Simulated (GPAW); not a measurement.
**Ir: relaxation of cell and atoms with PBE+D3(BJ)**

Crystal: Ir.

```
Ir
1.0
     0.00000    1.91560    1.91560
     1.91560    0.00000    1.91560
     1.91560    1.91560    0.00000
Ir
1
Direct
  0.00000 0.00000 0.00000
```

| Quantity | Value |
| --- | --- |
| Program | GPAW 26.7.0 |
| Task | relaxation of cell and atoms |
| Functional | PBE |
| Dispersion | D3(BJ) |
| Potentials or basis | GPAW PAW data sets (gpaw-data 1.2.1) |
| Cutoff | 600 eV |
| Basis | pw |
| k mesh | 12 × 12 × 12 |
| Occupations | fermi-dirac, width 0.05 eV |
| Spin | no spin polarisation |
| Maxiter | 150 |
| Optimizer | BFGS |
| Fmax | 0.02 eV/Å |
| Max steps | 100 |
| Convergence | density=1e-05 forces=0.0001 |

```
Relaxed volume                         : 14.10 Å³/atom
Relaxed cell                           : a = 2.712 Å, b = 2.712 Å, c = 2.712 Å, α = 60.00°, β = 60.00°, γ = 60.00°
Space group after relaxing (to 0.05 Å) : Fm-3m (No. 225)
Energy gained by relaxing              : 0.2 meV/atom
Ionic steps                            : 3
Pressure after relaxing                : 0.0 GPa
Band gap on the k mesh                 : none (metal or under the smearing width)
Dispersion energy per atom             : -0.737 eV
```

Step by step:
```tsv
step	energy change (eV)	largest force (eV/Å)	pressure (GPa)	volume (Å³)
1	0.0000	0.0000	1.10	14.06
2	-0.0001	0.0000	-0.46	14.12
3	-0.0002	0.0000	0.00	14.10
```

Final structure:
```
Ir
1.0
     0.00000    1.91746    1.91746
     1.91746    0.00000    1.91746
     1.91746    1.91746    0.00000
Ir
1
Cartesian
  0.0000 0.0000 0.0000
```

Levels at points of the mesh, in eV from the Fermi level:
```csv
k point,band 4,band 5,band 6,band 7,band 8,band 9,band 10,band 11
"(0.00, 0.00, 0.00)",-11.13,-3.93,-3.93,-3.93,-1.24,-1.24,13.93,19.59
"(0.50, 0.50, 0.00)",-7.96,-7.37,0.84,1.46,1.46,1.66,10.60,11.57
"(0.50, 0.50, 0.50)",-8.12,-4.04,-4.04,-0.81,0.87,0.87,7.33,13.51
```

Wall time 18 s on 1 thread of Arm Neoverse V2, on a shared host, peak memory 0.17 GiB.

Caveat: the real-space grid changes only in steps as the cell moves; pairwise dispersion overbinds metals, which lowers pressure and volume. The run has no spin-orbit coupling, so splittings on Ir are missing.
